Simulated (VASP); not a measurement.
The system is MnCrAs.

```
As Mn Cr
1.0
     3.57799    0.00000    0.00000
     0.00000    3.57799    0.00000
     0.00000    0.00000    6.12627
As Mn Cr
2 2 2
Cartesian
  1.7890 0.0000 4.4603
  0.0000 1.7890 1.6660
  1.7890 1.7890 0.0000
  0.0000 0.0000 0.0000
  1.7890 0.0000 2.0505
  0.0000 1.7890 4.0757
```

The cell comes from a database or a generator and needn't be the stable form of this composition.

Base run:

```yaml
Program: VASP 6.6.1
Functional: MS2
Potentials_or_basis: VASP PAW PBE potentials, release 64 (As, Mn_pv, Cr_pv)
Cutoff: 520 eV
k_mesh: 6 × 6 × 4
Occupations: fermi-dirac, width 0.05 eV
Spin: collinear spin, ferromagnetic start
Starting_moments: "[0.0, 0.0, 4.0, 4.0, 3.0, 3.0] μB"
```

Its results: pressure -4.5 GPa; net moment 5.22 μB per cell; site moments As -0.08; Mn +2.08; Cr +0.57 μB; largest force 0.190 eV/Å.

Q: The run is repeated on the same cell with these changes: functional from MS2 to TPSS; further incar settings from ALGO = Normal; EDIFF = 1e-06 to ALGO = Normal; EDIFF = 1e-06; NBANDS = 43. What comes out?

A: Pressure -1.2 GPa; net moment 6.83 μB per cell; site moments As -0.09; Mn +1.85; Cr +1.58 μB; largest force 0.527 eV/Å.

Caveats: the PAW data sets were made with another functional, which shifts forces and pressure a little; only a ferromagnetic start was run, and an antiferromagnetic order may lie lower in energy.

Wall-clock times with 6 atoms in the input: TPSS band structure, 18 min; MS2 band structure, 26 min. They ran on one MPI rank of Intel Xeon 6975P-C (Granite Rapids). Launch command: `mpirun -np 1 vasp_std > vasp.out`. Each time covers all that its run computed. The hosts were shared with other jobs.
